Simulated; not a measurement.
The system is MgNi3C.

```
CELL_PARAMETERS angstrom
3.80890 0.00000 0.00000
0.00000 3.80890 0.00000
0.00000 0.00000 3.80890
ATOMIC_POSITIONS crystal
Ni 0.50000 0.50000 0.00000
Ni 0.50000 0.00000 0.50000
Ni 0.00000 0.50000 0.50000
Mg 0.00000 0.00000 0.00000
C 0.50000 0.50000 0.50000
```

Base run:

| Quantity | Value |
| --- | --- |
| Program | unnamed code |
| Functional | PBEsol |
| Potentials or basis | built-in PAW |
| Cutoff | 420 eV (not typed: the program's choice for these potentials) |
| k mesh | 6 × 6 × 6 |
| Occupations | fermi-dirac, width 0.05 eV |
| Spin | collinear spin, ferromagnetic start |
| Starting moments | [0.5, 0.5, 0.5, 0.0, 0.0] μB |
| Fixed moment | 1.5 μB |

Its results: pressure -4.4 GPa; site moments Ni +0.41; Mg -0.00; C +0.13 μB.

Question: The run is repeated on the same cell with these changes: fixed moment from 1.5 μB to 4.5 μB; moments at the start from [0.5, 0.5, 0.5, 0.0, 0.0] to [1.5, 1.5, 1.5, 0.0, 0.0]. What comes out?

Answer: Pressure 8.5 GPa; site moments Ni +1.08; Mg +0.15; C +0.31 μB.

Caveats: the total moment is fixed, so each spin has its own Fermi level; the PAW data sets come from PBE, with cores solved anew for the run's functional, which leaves a small shift of forces and pressure; the thresholds are loose for stress.

Timing: of two timed runs behind this (PBEsol single point; inputs of 5 atoms), the shorter took 1.4 s of wall time and the longer 1.6 s, on 2 threads of AMD EPYC 9R45 (Zen 5). Launch command: `dft run input.yaml --threads 2 --pin off --max-ram 5632MiB --backend cpu --events-out ev --progress --plain --runs-dir out`. The hosts were shared, and the program was a development build.
